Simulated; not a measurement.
# PbSe: gradients before and after relaxing the atoms

Start: a Materials Project structure (computed, not necessarily an observed phase).

Space group Pnma (No. 62); a = 13.2198, b = 4.4565, c = 4.4152 Å.

| site | Wyckoff | site symmetry | x | y | z |
| --- | --- | --- | --- | --- | --- |
| Pb | 4c | .m. | 0.8596 | 0.7500 | 0.9103 |
| Se | 4c | .m. | 0.6423 | 0.7500 | 0.9518 |

One atom of each set is listed.

Level of theory: DFT, r2SCAN, plane waves and PAW, scalar-relativistic, 500 eV cutoff, Γ-centred 3×8×8 k-points, Fermi–Dirac smearing 0.01 eV.

The largest force at the start is 0.19 eV/Å. Relaxing the ions at fixed cell moves them by 0.827 Å at most (atom 6, Se) and 0.785 Å rms.

| site | moved (Å) | first shell before | first shell after | V_zz before (10²¹ V/m²) | η before |
| --- | --- | --- | --- | --- | --- |
| Pb | 0.739 | 5 Se at 2.88–3.27 Å | 5 Se at 2.90–3.20 Å | -12.22 | 0.19 |
| Se | 0.827 | 5 Pb at 2.88–3.27 Å | 5 Pb at 2.90–3.20 Å | -1.84 | 0.49 |

Q: What are V_zz and η after the relaxation?

A: 

```json
{"site": "Pb", "V_zz after": "-8.37", "η after": "0.07", "change of V_zz": "+3.85"}
{"site": "Se", "V_zz after": "-1.19", "η after": "0.58", "change of V_zz": "+0.65"}
```

The largest change of V_zz is on Pb, from -12.22 to -8.37. In per cent, |V_zz| changes by -31 on Pb, -35 on Se (all sites that start above 0.5).

Spin–orbit coupling is left out, which by the program's warning shifts gradients at and beside heavy atoms such as Pb by some per cent, and by up to a factor of two.

Cost: of two timed runs behind this (inputs of 8 atoms), the shorter took 3.4 min of wall time and the longer 26 min, on one thread of Arm Neoverse V1. Launch command: `dft run input.yaml --threads 1 --pin off --max-ram 3072MiB --backend cpu --events-out ev --progress --plain --runs-dir out`. The hosts were shared, and the program was a development build.
